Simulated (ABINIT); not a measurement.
Crystal: GaP.

```
Ga P
1.0
     3.84172    0.00000    0.00000
    -1.92086    3.32703    0.00000
     0.00000    0.00000    6.33293
Ga P
2 2
Cartesian
  0.0000 2.2180 0.0003
  1.9209 1.1090 3.1668
  0.0000 2.2180 2.3682
  1.9209 1.1090 5.5346
```

Measurements of this composition are mostly on another form, of space group No. 216.

Base run:

```yaml
Program: ABINIT 10.8.3 (patched build)
Functional: PBEsol
Potentials_or_basis: PseudoDojo NC SR PBEsol v0.4.1 standard
Cutoff: 980 eV
k_mesh: 6 × 6 × 3
Occupations: fermi-dirac, width 0.05 eV
Spin: no spin polarisation
```

Its results: band gap on the k mesh 1.27 eV, direct.

Problem. After a change of settings the same cell gave: band gap on the k mesh 1.36 eV, direct. Which change was it?
A. functional from PBEsol to LDA; potentials or basis from PseudoDojo NC SR PBEsol v0.4.1 standard to PseudoDojo NC SR LDA v0.4 stringent; cutoff from 980 eV to 1225 eV; valence electrons from 36 to 52
B. functional from PBEsol to PBE; potentials or basis from PseudoDojo NC SR PBEsol v0.4.1 standard to PseudoDojo NC SR PBE v0.4.1 standard
C. functional from PBEsol to LDA; potentials or basis from PseudoDojo NC SR PBEsol v0.4.1 standard to PseudoDojo NC SR LDA v0.4.1 standard

Solution. B.

Caveats: an odd mesh through Γ misses points on the zone boundary, where band edges often lie.

Run times: 7 timed runs behind this (inputs of 4 atoms) took 25 s to 5 min of wall time each (median 64 s), on 1 to 4 threads or MPI ranks of various Arm Neoverse and Intel Xeon processors. Among them: PBE single point (2 runs), 25 to 77 s each on 1 to 4 threads or MPI ranks; LDA single point (2 runs), 64 s to 2.6 min each on one thread. This isn't a like-for-like benchmark. The hosts were shared, so the times are rough.
